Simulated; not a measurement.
Space group Pm-3m (No. 221). a = 4.118 Å, b = 4.118 Å, c = 4.118 Å, α = 90.00°, β = 90.00°, γ = 90.00°
| atom | site | symmetry | x | y | z |
| --- | --- | --- | --- | --- | --- |
| Sc | 1a | m-3m | 0.0000 | 0.0000 | 0.0000 |
| B | 1b | m-3m | 0.5000 | 0.5000 | 0.5000 |
| Rh | 3c | 4/mm.m | 0.0000 | 0.5000 | 0.5000 |

Equation of state of this ScBRh3 structure (not necessarily the ground state), with shape and atoms relaxed at each volume where symmetry leaves them free. It has no gap at any of these volumes. All numbers below come from DFT PBE, scalar-relativistic, plane waves, PAW.

Settings: cutoff 420 eV, Γ-centred mesh 10×10×10 on the computed 5-atom cell, Gaussian smearing of 0.10 eV; no spin polarisation.

```tsv
V (Å³/atom)	E − E(largest V) (meV/atom)	P (GPa)
12.288	84.23	33.72
12.707	10.47	23.06
13.126	-37.65	14.06
13.545	-64.08	6.44
13.963	-72.20	0.01
14.382	-64.79	-5.44
14.801	-44.28	-10.04
15.360	0.00	-15.08
```

Fit a third-order Birch–Murnaghan equation to E(V).

V0 = 13.96 Å³/atom, B0 = 197 GPa, B0' = 4.6.

Wall-clock times with 5 atoms in the input, where recorded: PBE single point (7 runs), 10 to 12 s each on one thread of Arm Neoverse N1; PBE cell relaxation, 39 s on one thread of AMD EPYC 7R43 (Zen 3). Each time covers all that its run computed. The hosts were shared, and the program was a development build.
